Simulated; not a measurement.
**SbPt: other elements on the same sites**

An exercise on one series of results from a longer session: the logs are not shown, and one member is left open.

Method: DFT PBEsol, scalar-relativistic, plane waves, PAW.

1 further run of the same task is left out (set aside as unsound or not needed). Runs told in other sessions of the task aren't counted.

### The system as given

The structure is hexagonal, space group P6_3/mmc (No. 194). Conventional cell: a = 4.171 Å, b = 4.171 Å, c = 5.468 Å, α = 90.00°, β = 90.00°, γ = 120.00°. Sb (site symmetry -6m2) is surrounded by 6 Pt at 2.77 Å. Around Pt (site symmetry -3m) lie 2 Pt at 2.73 Å and 6 Sb at 2.77 Å.

Coordinates:

```xyz
4
Lattice="4.1708 0.0000 0.0000 -2.0854 3.6120 0.0000 0.0000 0.0000 5.4685" Properties=species:S:1:pos:R:3 pbc="T T T"
Sb    0.0000    2.4080    1.3671
Sb    2.0854    1.2040    4.1014
Pt    0.0000    0.0000    0.0000
Pt    0.0000    0.0000    2.7342
```

It is the result of an earlier relaxation at this level (volume 20.60 Å³/atom; gap on the mesh: none (metal)).

Set-up of the first run:

input.yaml reads:

```yaml
crystal:
  lattice:
    - [4.1707838793, 0.0, 0.0]
    - [-2.0853919396, 3.6120047932, 0.0]
    - [0.0, 0.0, 5.4684868214]
  atoms:
    - { symbol: Sn, position: [0.3333333333, 0.6666666667, 0.25] }
    - { symbol: Sn, position: [0.6666666667, 0.3333333333, 0.75] }
    - { symbol: Au, position: [0.0, 0.0, 0.0] }
    - { symbol: Au, position: [0.0, 0.0, 0.5] }
basis:
  ecutwfc: 420
kpoints:
  mp_grid: { grid: [6, 6, 4] }
hamiltonian:
  xc: pbesol
scf:
  occupations: { method: gaussian, width: 0.1 }
output:
  forces: true
  stress: true
  eigenvalues: true
```

Run with:

```bash
$ dft run input.yaml --threads 1 --pin off --max-ram 2560MiB --backend cpu --events-out ev --progress --plain --runs-dir out
```

Steps of the session up to this table: A first look at the start (SnAu); Coarse relaxation (SnAu); The relaxation (SnAu); A first look at the start (BiPt); The relaxation (BiPt); A first look at the start (SbPd); Full relaxation (SbPd).

One of the session's tables, all rows but one given; the rest of the session is left out.

It belongs to the step «The crystals compared». Lengths are those of the vectors of the cell that was run:

| swap | volume (Å³/atom) | a (Å) | b (Å) | c (Å) | ΔH_f (eV/atom) |
| --- | --- | --- | --- | --- | --- |
| none | 20.60 | 4.171 | 4.171 | 5.468 | -0.412 |
| Pt → Au, Sb → Sn | ? | ? | ? | ? | ? |
| Sb → Bi | 22.61 | 4.361 | 4.361 | 5.490 | -0.265 |
| Pt → Pd | 20.16 | 4.086 | 4.086 | 5.577 | -0.457 |

Estimate the missing values for Pt → Au, Sb → Sn.

**Answer.** volume (Å³/atom): 22.60; a (Å): 4.338; b (Å): 4.338; c (Å): 5.548; ΔH_f (eV/atom): -0.195. In the column «volume (Å³/atom)» it lies between none (20.60) and Sb → Bi (22.61).

Lengths are those of the computed cell. ΔH_f is taken against the elements in their standard states, computed with the same functional; temperature and zero-point motion are left out.

Wall-clock times with 4 atoms in the input: PBEsol single point (3 runs), 3.3 to 3.5 s each; PBEsol cell relaxation (5 runs), 19 to 81 s each. They ran on one thread of Arm Neoverse V1 or Arm Neoverse V2. This isn't a like-for-like benchmark. The hosts were shared with other jobs. The program was a development build.
